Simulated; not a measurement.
**Co3Mo: single point with PBEsol**

The system is Co3Mo.

```
Mo Co
1.0
     3.56267    0.00000    0.00000
     0.00000    3.56267    0.00000
     0.00000    0.00000    3.56267
Mo Co
1 3
Direct
  0.00000 0.00000 0.00000
  0.00000 0.50000 0.50000
  0.50000 0.00000 0.50000
  0.50000 0.50000 0.00000
```

The cell comes from a database or a generator and needn't be the stable form of this composition.

* Program: an electronic-structure code
* Task: single point
* Functional: PBEsol
* Potentials or basis: built-in PAW
* Cutoff: 420 eV (not typed: the program's choice for these potentials)
* k mesh: 6 × 6 × 6
* Occupations: fermi-dirac, width 0.05 eV
* Spin: collinear spin, program default start
* Fixed moment: 0 μB

```yaml
Pressure: -5.1 GPa
Net_moment: 0.00 μB per cell
Absolute_moment: 0.00 μB per cell
```

Run time: 1.6 s on 2 threads of Arm Neoverse V1, with other jobs on the host, peak memory 0.34 GiB.

Caveat: the total moment is fixed, so each spin has its own Fermi level; the PAW data sets come from PBE, with cores solved anew for the run's functional, which leaves a small shift of forces and pressure; the thresholds are loose for stress.
